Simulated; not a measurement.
Cu2O with Mg replacing Cu: a run for the field gradients

```yaml
crystal:
  lattice:
    - [8.52, 0.0, 0.0]
    - [0.0, 8.52, 0.0]
    - [0.0, 0.0, 8.52]
  atoms:
    - { symbol: Mg, position: [0.125, 0.125, 0.125] }
    - { symbol: Cu, position: [0.125, 0.125, 0.625] }
    - { symbol: Cu, position: [0.125, 0.625, 0.125] }
    - { symbol: Cu, position: [0.125, 0.625, 0.625] }
    - { symbol: Cu, position: [0.625, 0.125, 0.125] }
    - { symbol: Cu, position: [0.625, 0.125, 0.625] }
    - { symbol: Cu, position: [0.625, 0.625, 0.125] }
    - { symbol: Cu, position: [0.625, 0.625, 0.625] }
    - { symbol: Cu, position: [0.125, 0.375, 0.375] }
    - { symbol: Cu, position: [0.125, 0.375, 0.875] }
    - { symbol: Cu, position: [0.125, 0.875, 0.375] }
    - { symbol: Cu, position: [0.125, 0.875, 0.875] }
    - { symbol: Cu, position: [0.625, 0.375, 0.375] }
    - { symbol: Cu, position: [0.625, 0.375, 0.875] }
    - { symbol: Cu, position: [0.625, 0.875, 0.375] }
    - { symbol: Cu, position: [0.625, 0.875, 0.875] }
    - { symbol: Cu, position: [0.375, 0.375, 0.125] }
    - { symbol: Cu, position: [0.375, 0.375, 0.625] }
    - { symbol: Cu, position: [0.375, 0.875, 0.125] }
    - { symbol: Cu, position: [0.375, 0.875, 0.625] }
    - { symbol: Cu, position: [0.875, 0.375, 0.125] }
    - { symbol: Cu, position: [0.875, 0.375, 0.625] }
    - { symbol: Cu, position: [0.875, 0.875, 0.125] }
    - { symbol: Cu, position: [0.875, 0.875, 0.625] }
    - { symbol: Cu, position: [0.375, 0.125, 0.375] }
    - { symbol: Cu, position: [0.375, 0.125, 0.875] }
    - { symbol: Cu, position: [0.375, 0.625, 0.375] }
    - { symbol: Cu, position: [0.375, 0.625, 0.875] }
    - { symbol: Cu, position: [0.875, 0.125, 0.375] }
    - { symbol: Cu, position: [0.875, 0.125, 0.875] }
    - { symbol: Cu, position: [0.875, 0.625, 0.375] }
    - { symbol: Cu, position: [0.875, 0.625, 0.875] }
    - { symbol: O, position: [0.0, 0.0, 0.0] }
    - { symbol: O, position: [0.0, 0.0, 0.5] }
    - { symbol: O, position: [0.0, 0.5, 0.0] }
    - { symbol: O, position: [0.0, 0.5, 0.5] }
    - { symbol: O, position: [0.5, 0.0, 0.0] }
    - { symbol: O, position: [0.5, 0.0, 0.5] }
    - { symbol: O, position: [0.5, 0.5, 0.0] }
    - { symbol: O, position: [0.5, 0.5, 0.5] }
    - { symbol: O, position: [0.25, 0.25, 0.25] }
    - { symbol: O, position: [0.25, 0.25, 0.75] }
    - { symbol: O, position: [0.25, 0.75, 0.25] }
    - { symbol: O, position: [0.25, 0.75, 0.75] }
    - { symbol: O, position: [0.75, 0.25, 0.25] }
    - { symbol: O, position: [0.75, 0.25, 0.75] }
    - { symbol: O, position: [0.75, 0.75, 0.25] }
    - { symbol: O, position: [0.75, 0.75, 0.75] }
total_charge: 1
kpoints:
  mp_grid: { grid: [2, 2, 2] }
scf:
  occupations: { method: fermi_dirac, width: 0.01 }
  algorithm: direct_min
hamiltonian:
  xc: pbe
  pseudopotentials: { kind: nc }
output:
  forces: true
  stress: true
  populations: true
  efg:
    quadrupole_moments_barn: { Mg: 0.1994, Cu: -0.22, O: -0.02558 }
    contact_densities: true
```

```sh
dft run input.yaml --threads 4 --pin off --max-ram 8192MiB --backend cpu --events-out ev --progress --plain --runs-dir out
```

(1) Does this calculation finish, and if not, why?

Answers

(1) The program refused the input. The program says:

```
Error: output.efg without hamiltonian.pseudopotentials.kind: paw|paw_fr|all_electron or hamiltonian.pseudopotentials.kind: all_electron — the all-electron EFG reconstruction needs the PAW one-centre densities; drop the efg request, or set kind: paw (paw_fr under spin-orbit coupling) (under a functional that reads the kinetic-energy density, kind: paw is refused in some combinations and carries risks of its own in the rest: see hamiltonian.xc for the refusals and hamiltonian.pseudopotentials.kind for the risks, both in the input reference; kind: paw is refused beside gw.static_remainder)
```

Against a sound input the change was `scf.algorithm`: not typed → direct_min; `hamiltonian.pseudopotentials`: {kind: paw} → {kind: nc}. The message points to `hamiltonian.pseudopotentials`.

With the sound settings the run converges and gives V_zz (10²¹ V/m²) Mg -7.36 (η 0.00), Cu2 -5.42 (η 0.10), Cu4 -5.36 (η 0.15), Cu8 -5.31 (η 0.00), Cu9 -5.42 (η 0.08), Cu10 -4.90 (η 0.84), among others; a site carries the number of its first atom in the input. The defect repeats with the cell of 48 atoms, so it feels its images: sites between two images don't show the values beside a lone defect, and zeros or small values of η there can come from the images' arrangement. Cu carries a gradient in the pure host already, so the values there aren't the defect's effect alone. A uniform background compensates the cell's charge. Semilocal functionals underestimate gradients at Cu(I) with two or three neighbours, in Cu₂O by a fifth to nearly a half. With a gap of 0.5 eV on this mesh, small gradients can still move by 0.1 × 10²¹ V/m² or more as the k-mesh gets denser. The neighbours have not yet relaxed around the defect (largest force 0.61 eV/Å), so a real crystal will differ.
